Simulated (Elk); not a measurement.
Runs of Elk 11.2.3 (patched build) on KI. Symmetry: Fm-3m, No. 225, cubic system. The conventional cell has a = 7.066 Å, b = 7.066 Å, c = 7.066 Å, α = 90.00°, β = 90.00°, γ = 90.00°. I (site symmetry m-3m) is surrounded by 6 K at 3.53 Å. K (site symmetry m-3m) has 6 I at 3.53 Å as nearest neighbours. 

```csv
level,mixtype,beta0,metagga,epspot,tforce,gap on the mesh (eV)
TB-mBJ,1,0.15,yes,-,-,(a)
PBEsol,-,-,-,1e-06,yes,3.83
PBE,-,-,-,1e-06,yes,3.98
LDA,-,-,-,1e-06,yes,3.61
```

Alike in all rows: task band structure; potentials or basis APW+lo; no spin polarisation; cell as given; k mesh 7 × 7 × 7; smearing fermi-dirac 0.05 eV; rgkmax 8.

Problem. Estimate the missing entries.

Solution. (a) 5.84.

Caveats: spin-orbit coupling is left out, which moves the levels of the heavy elements; some core charge leaks from the spheres; this is a model potential without an energy functional, so only levels have meaning (some runs).

A k mesh can miss the band edges, and the runs leave out spin-orbit coupling on I.

Wall times with 2 atoms in the input: LDA band structure, 16 s; PBEsol band structure, 17 s; PBE band structure, 18 s; TB-mBJ band structure, 78 s. They ran on 2 threads of Arm Neoverse V1. Launch command: `OMP_NUM_THREADS=2 elk`. This isn't a like-for-like benchmark. The hosts were shared, so the times are rough.
